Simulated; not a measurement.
## Computed properties of Gd₂CCl₂

```
Gd C Cl
1.0
     3.76330    0.00000    0.00000
    -1.88165    3.25911    0.00000
     0.00000    0.00000    9.45930
Gd C Cl
2 1 2
Direct
  0.33333 0.66667 0.35475
  0.66667 0.33333 0.64525
  0.00000 0.00000 0.50000
  0.33333 0.66667 0.83430
  0.66667 0.33333 0.16570
```

Atoms are numbered in the order listed.

The conventional cell has a = 3.763 Å, b = 3.763 Å, c = 9.459 Å, α = 90.00°, β = 90.00°, γ = 120.00°. Gd (atom 1) is surrounded by 3 C at 2.57 Å and 3 Cl at 2.81 Å. Around C (atom 3) lie 6 Gd at 2.57 Å. Cl (atom 4) is surrounded by 3 Gd at 2.81 Å.

The cell is COD entry 8103850, as deposited and not checked against the literature; nothing was relaxed.

Where the f shell is localised, expect the real compound to differ from this run without U.

The magnetic state is the one reached from the start moments; no search over orders was made, so it needn't be the ground state.

Spin–orbit coupling is left out, though it moves levels of the heavy atoms by tenths of an eV or more.

Level of theory: DFT, PBE, all-electron LAPW, scalar-relativistic.

Numerical set-up: a Γ-centred 11×11×4 k mesh, Fermi–Dirac smearing of 0.05 eV, basis error target 1 meV/atom, spin-polarised from start moments Gd1 7, Gd2 7 μB.

* Volume per atom: 23.20 Å³
* Pressure at this cell: -0.03 GPa

Problem. Give the computed value. Smallest direct gap on the path.

Solution. 0.52 eV.

Problem. Give the computed value. Löwdin charges (with 0.11 e of the cell spilling out of the atomic basis, so their sizes and signs hang on that basis).

Solution. Gd1 0.67, C3 -0.80, Cl4 -0.22 e.

Problem. Give the computed value. Band gap.

Solution. 0.50 eV, indirect from Γ to M (0.5, 0, 0) (the direct gap is only 0.03 eV larger).

Problem. Moments in the spheres: what does the calculation give?

Solution. Gd1 6.99, C3 -0.11, Cl4 -0.01 μB.

Problem. Stress xx, yy, zz (compression positive): what does the calculation give?

Solution. 0.15, 0.15, -0.39 GPa.

Problem. Largest force: what does the calculation give?

Solution. 0.242 eV/Å on Cl4.

Problem. Give the computed value. Moment of the cell.

Solution. 14.00 μB.

Run time: the run behind this (5 atoms in its input) took 2.4 min of wall time on 2 threads (processor not recorded). The program was a development build.
